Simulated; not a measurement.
## AlGaN₂: strain energy, fitted

AlGaN₂, P3m1, a = 3.147 Å, c = 5.096 Å. The structure is a Materials Project entry; whether it is the stable form wasn't checked. The program: PBEsol, PAW, 420 eV, Γ-centred 12×12×6 mesh on 4 atoms, Gaussian smearing 0.02 eV; no spin polarisation. Series: biaxial strain in the a-b plane, c and atoms relaxed; x is the strain in per cent. y is the free energy over the unstrained cell, V0 = 10.925 Å³/atom.

| x (%) | y (meV/atom) |
| --- | --- |
| -6.0 | ? |
| -4.0 | 52.63 |
| -2.0 | 12.62 |
| 0.0 | 0.00 |
| 2.0 | 11.54 |
| 4.0 | 44.03 |
| 6.0 | 94.24 |

Q: Fit y = c2 x² + c3 x³ to the other rows, turn c2 into a modulus, and predict the missing energy.

A: Least squares on the rows shown. y = 3.0207 x² − 0.067157 x³. In eV per unit strain² c2 is 30.21; M is the biaxial modulus (E = M V0 ε²): 30.21 × 160.2 / (10.925) = 443 GPa. At x = -6.0 the fit asked for gives 123.25 meV/atom. The run gave 123.12 meV/atom, so the fit is 0.13 meV/atom too high, a small miss on the scale of the series.

Run times: 14 of the runs behind this (inputs of 4 atoms) needed 6.4 to 68 s of wall time each (median 11 s), on one thread of Arm Neoverse V2 or Intel Xeon Platinum 8488C (Sapphire Rapids). The hosts were shared, so the times are rough. The program was a development build.
